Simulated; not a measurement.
Working through a projected density of states of HfZrC2, space group P4/mmm

Computed with the program's Python interface.

Typed at the interpreter:
```pycon
>>> from dataclasses import dataclass
>>> import dft as az
>>> import numpy as np
>>> @dataclass
... class RunConfig:
...     kspacing: float = 0.26
...     smearing: str = "cold"
...     extra_bands: int = 14
...
>>> settings = RunConfig()
>>> crystal = (
...     az.Lattice.of((3.30629832, 0.0, 0.0), (0.0, 3.30629832, 0.0), (0.0, 0.0, 4.6678928))
...     .atom("Zr", (0.5, 0.5, 0.5))
...     .atom("Hf", (0.0, 0.0, 0.0))
...     .atom("C", (0.0, 0.0, 0.5))
...     .atom("C", (0.5, 0.5, 0.0))
... )
>>> crystal.resolved().tree()["lattice"]
((3.30629832, 0.0, 0.0), (0.0, 3.30629832, 0.0), (0.0, 0.0, 4.6678928))
>>> job = (
...     crystal.calculation()
...     .functional(az.Functional.LDA)
...     .kpoints(spacing=settings.kspacing)
...     .occupations(settings.smearing)
...     .scf(extra_bands=settings.extra_bands)
...     .density_of_states(projected=True, energy_step=0.05)
... )
>>> history = []
>>> result = job.session().plan().execute(on_event=lambda event: history.append(event["data"]["dr2_ev"]) if event["event"] == "scf_iter" else None)
DeckWarning: basis.ecutwfc = 420 eV, auto-derived from the records' recommended cutoffs: set by Zr (normal level)
>>> r = result.report
>>> result.unlabelled_reasons
['no_forces']
>>> r["kweights"]
[0.0026041666666666665, 0.005208333333333333, 0.005208333333333333, 0.0026041666666666665, 0.010416666666666666, 0.020833333333333332, 0.020833333333333332, 0.010416666666666666, 0.010416666666666666, 0.020833333333333332, 0.020833333333333332, 0.010416666666666666, 0.010416666666666666, 0.020833333333333332, 0.020833333333333332, 0.010416666666666666, 0.005208333333333333, 0.010416666666666666, 0.010416666666666666, 0.005208333333333333, 0.010416666666666666, 0.020833333333333332, 0.020833333333333332, 0.010416666666666666, 0.020833333333333332, 0.041666666666666664, 0.041666666666666664, 0.020833333333333332, 0.020833333333333332, 0.041666666666666664, 0.041666666666666664, 0.020833333333333332, 0.010416666666666666, 0.020833333333333332, 0.020833333333333332, 0.010416666666666666, 0.010416666666666666, 0.020833333333333332, 0.020833333333333332, 0.010416666666666666, 0.020833333333333332, 0.041666666666666664, 0.041666666666666664, 0.020833333333333332, 0.010416666666666666, 0.020833333333333332, 0.020833333333333332, 0.010416666666666666, 0.010416666666666666, 0.020833333333333332, 0.020833333333333332, 0.010416666666666666, 0.010416666666666666, 0.020833333333333332, 0.020833333333333332, 0.010416666666666666, 0.0026041666666666665, 0.005208333333333333, 0.005208333333333333, 0.0026041666666666665]
>>> print("density residual by iteration (eV):", " ".join(f"{value:.1e}" for value in history[:40]))
density residual by iteration (eV): 4.0e-02 1.8e-02 8.5e-04 2.1e-04 1.1e-05 1.1e-06 5.4e-08
>>> dos = result.density_of_states()
>>> energy = np.asarray(dos.energies_ev) - dos.fermi_ev
>>> curves = {}
>>> for site in result.projected_density_of_states().sites:
...     for shell in site.shells:
...         weight = sum(np.sum(curve.g_bin_mean_per_ev, axis=0) for curve in shell.curves)
...         name = f"{site.species} {shell.label}"
...         curves[name] = curves.get(name, 0) + weight
...
>>> print("E-EF   " + " ".join(f"{name:>8s}" for name in curves))
E-EF      Zr 4S    Zr 5S    Zr 4P    Zr 4D    Hf 5S    Hf 6S    Hf 5P    Hf 5D    Hf 4F     C 2S     C 2P
>>> for e in np.arange(-8, 4 + 0.1, 1.0):
...     print(f"{e:5.1f}  " + " ".join(f"{np.interp(e, energy, g):8.3f}" for g in curves.values()))
...
 -8.0     0.000    0.000    0.000    0.000    0.000    0.000    0.000    0.000    0.000    0.000    0.000
 -7.0     0.000    0.000    0.000    0.000    0.000    0.000    0.000    0.000    0.000    0.000    0.000
 -6.0     0.000    0.000    0.000    0.001    0.000    0.000    0.000    0.000    0.000    0.000    0.001
 -5.0     0.007    0.015    0.002    0.114    0.008    0.042    0.004    0.103    0.001    0.020    0.266
 -4.0     0.024    0.079    0.018    0.315    0.008    0.081    0.015    0.344    0.003    0.054    0.971
 -3.0     0.008    0.042    0.021    0.208    0.002    0.022    0.016    0.170    0.002    0.028    0.727
 -2.0     0.003    0.006    0.053    1.030    0.001    0.006    0.022    1.080    0.005    0.031    2.240
 -1.0     0.001    0.001    0.013    0.290    0.000    0.002    0.008    0.269    0.003    0.013    0.894
  0.0     0.000    0.000    0.002    0.035    0.000    0.000    0.001    0.034    0.000    0.000    0.121
  1.0     0.000    0.002    0.003    0.285    0.000    0.003    0.002    0.244    0.001    0.011    0.330
  2.0     0.000    0.006    0.001    0.526    0.000    0.008    0.001    0.412    0.001    0.020    0.317
  3.0     0.000    0.010    0.001    0.842    0.000    0.018    0.001    0.567    0.002    0.034    0.378
  4.0     0.000    0.014    0.001    1.033    0.000    0.029    0.000    0.636    0.001    0.035    0.315
```

Reading the output:
- The run is spin-unpolarised.
- The mesh is modest for a metal, so energies can be off by several to tens of meV an atom and pressures by half a GPa or more; differences at equal mesh fare better.
- Spin-orbit coupling, which matters for elements this heavy, is left out.
- The structure comes from a database of computed cells and needn't be a stable or known phase.
- Warnings are shown shortened and without file and line.
- Curves are summed over the cell's atoms. Only shells that the potentials hold have channels, so projections don't add up to the total, least of all where a shell is missing (p of most metals); heights and places of peaks move with the mesh.
- The density of states is complete only as far up as bands were computed.
- Hardware and time: 7.9 s on 1 thread of Arm Neoverse V1, on a shared host, peak memory 0.46 GiB.

(Lines on the test bed's own set-up are left out of the output.)
